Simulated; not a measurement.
Level of theory: DFT PBE, scalar-relativistic, plane waves, PAW. All cells share a 420 eV cutoff and Γ-centred k meshes spaced about 0.3 Å⁻¹ or finer (0.25 for metals, 2π included). Collinear spin where magnetic atoms keep a moment.

This relaxed VF₃ cell comes from a structure search over trial cells. It has ferromagnetic moments up to 1.5 μB.

```xyz
8
Lattice="2.6472 1.5284 4.4977 -2.6472 1.5284 4.4977 0.0000 -3.0567 4.4977" Properties=species:S:1:pos:R:3 pbc="T T T"
V     0.0000    0.0000    0.0000
V     0.0000    0.0000    6.7466
F     1.1129    1.1290    5.6221
F     0.4213   -1.5284    5.6221
F    -1.5343    0.3993    5.6221
F    -1.1129   -1.1290    7.8710
F    -0.4213    1.5284    7.8710
F     1.5343   -0.3993    7.8710
```

Question: Is this structure dynamically stable?

Answer: As far as tested, yes. The phonons on a 2×2×2 q mesh of the computed 8-atom cell show no imaginary mode. (Phonon run: 6×6×6 k mesh, Gaussian smearing of 0.10 eV.) The optical modes at Γ run from 76 to 483 cm⁻¹, and the highest mode on the mesh lies at 492 cm⁻¹. The cell is of the AlF3 type. Around V lie 6 F at 1.94 Å; F is surrounded by 2 V at 1.94 Å. It has the structure into which a cell as deposited in COD relaxes.

In such compounds of V a zero gap at this level may well be an artefact, since no Hubbard U is applied. Phonons of metals hang on the k mesh and the smearing.

Wall time of the runs, where recorded: PBE cell relaxation (3 runs, 8 atoms), 69 to 73 s each on one thread; PBE phonon run, 6.5 min on 3 threads. They ran on AMD EPYC 9R45 (Zen 5). Launch command of the longest: `dft run input.yaml --threads 3 --pin off --max-ram 7680MiB --backend cpu --events-out ev --progress --plain --runs-dir out`. This isn't a like-for-like benchmark. The hosts were shared, so the times are rough. The program was a development build.
